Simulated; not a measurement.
# Random displacements in Al2O3

Theory: DFT r2SCAN, scalar-relativistic, plane waves, PAW. Settings: plane waves to 500 eV, k-mesh 6×6×6 (Γ-centred), Gaussian smearing 0.05 eV. No spin polarisation. Energies are free energies at this smearing, counted from the undisturbed cell; pressure is positive in compression.

Zero of the scan (relaxed at this level):

```
Al O
1.0
     2.37957    1.37385    4.33164
    -2.37957    1.37385    4.33164
     0.00000   -2.74769    4.33164
Al O
4 6
Direct
  0.85192 0.85192 0.85192
  0.64808 0.64808 0.64808
  0.14808 0.14808 0.14808
  0.35192 0.35192 0.35192
  0.05639 0.44361 0.75000
  0.75000 0.05639 0.44361
  0.44361 0.75000 0.05639
  0.94361 0.55639 0.25000
  0.25000 0.94361 0.55639
  0.55639 0.25000 0.94361
```

The atoms are displaced (Å, in the unstrained cell):

```csv
atom,ux,uy,uz
Al1,-0.030,-0.015,-0.011
Al2,-0.037,0.130,0.215
Al3,-0.127,0.036,0.052
Al4,0.168,-0.014,-0.092
O5,-0.074,-0.031,-0.068
O6,0.224,-0.012,-0.175
O7,0.153,0.130,-0.062
O8,-0.129,-0.064,-0.001
O9,-0.129,-0.163,0.039
O10,-0.019,0.002,0.102
```

Strain (Voigt, engineering shear): (-0.0064, -0.0054, -0.0051, -0.0200, 0.0073, -0.0087).

Q: What are the energy change, the stress and the forces?

A: ΔE = 422.2 meV/atom; stress (xx, yy, zz, yz, xz, xy; compression positive) (19.49, 21.51, 28.12, 10.55, -3.98, -7.20) GPa; gap on the mesh 6.46 eV.
```csv
atom,Fx (eV/Å),Fy,Fz
Al1,-0.43,-1.50,1.03
Al2,3.74,-7.84,-9.61
Al3,1.07,-0.03,-0.92
Al4,-2.94,0.35,1.60
O5,4.73,0.84,2.26
O6,-6.14,8.31,7.65
O7,-3.95,-3.86,2.48
O8,2.08,0.88,-1.88
O9,1.76,3.62,0.52
O10,0.09,-0.75,-3.12
```

Cost: 1 run of about 0.45 core-minutes, on AMD EPYC 9R45 (Zen 5) (shared hosts).